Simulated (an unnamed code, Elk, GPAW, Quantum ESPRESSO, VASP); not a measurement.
ZnAu: programs and potentials compared

```
Au Zn
1.0
     3.14700    0.00000    0.00000
     0.00000    3.14700    0.00000
     0.00000    0.00000    3.14700
Au Zn
1 1
Direct
  0.00000 0.00000 0.00000
  0.50000 0.50000 0.50000
```

Alike in all runs: task equation of state; functional PBE; k mesh 8 × 8 × 8; occupations fermi-dirac, width 0.05 eV; no spin polarisation; no spin-orbit coupling.

```json
{"program and potentials": "Quantum ESPRESSO, SSSP 1.3 efficiency PBE", "plane-wave cutoff (eV)": "816", "notes": "-", "equilibrium volume (Å³/atom)": "16.16", "bulk modulus (GPa)": "117.7"}
{"program and potentials": "VASP, PBE PAW files Au, Zn, 520 eV", "plane-wave cutoff (eV)": "520", "notes": "-", "equilibrium volume (Å³/atom)": "16.23", "bulk modulus (GPa)": "116.5"}
{"program and potentials": "unnamed code, all-electron LAPW, scalar-relativistic", "plane-wave cutoff (eV)": "-", "notes": "-", "equilibrium volume (Å³/atom)": "16.21", "bulk modulus (GPa)": "116.5"}
{"program and potentials": "Elk, all-electron APW+lo, large basis", "plane-wave cutoff (eV)": "-", "notes": "-", "equilibrium volume (Å³/atom)": "16.20", "bulk modulus (GPa)": "117.4"}
{"program and potentials": "GPAW, GPAW PAW data sets (gpaw-data 1.2.1)", "plane-wave cutoff (eV)": "600", "notes": "-", "equilibrium volume (Å³/atom)": "16.26", "bulk modulus (GPa)": "117.1"}
```

The equilibrium volume spans 16.16 (Quantum ESPRESSO, SSSP 1.3 efficiency PBE) to 16.26 Å³/atom (GPAW, GPAW PAW data sets (gpaw-data 1.2.1)), with all-electron results at 16.20 to 16.21. The bulk modulus spans 116.5 (unnamed code, all-electron LAPW, scalar-relativistic) to 117.7 GPa (Quantum ESPRESSO, SSSP 1.3 efficiency PBE), with all-electron results at 116.5 to 117.4. For a metal such a mesh isn't converged, which the comparison doesn't need.

Differences between rows come from potentials, basis sets and numerical settings, since the functional is the same but for its coding. Runs on potential files found faulty are left out.

How long it took:

|  | Quantum ESPRESSO | VASP | unnamed code | Elk | GPAW |
| --- | --- | --- | --- | --- | --- |
| wall time | - | - | 53 s | - | - |
| run on | 1 thread | 1 core | 1 thread | 4 threads | 1 thread |
| processor | Arm Neoverse V1 | Intel Xeon Platinum 8559C (Emerald Rapids) | Intel Xeon 6975P-C (Granite Rapids) | Arm Neoverse V1 | Arm Neoverse V1 |
| launch command | `OMP_NUM_THREADS=1 pw.x -in pw.in > pw.out` | `mpirun -np 1 vasp_std > vasp.out` | not recorded | `OMP_NUM_THREADS=4 elk` | `OMP_NUM_THREADS=1 python run.py` |

Each time is that of a single run on a host shared with other jobs, which can slow it. The unnamed code's time covers its whole scan over volumes. A time includes anything else that the run computed. The unnamed code was a development build. The version of Quantum ESPRESSO was 7.5.
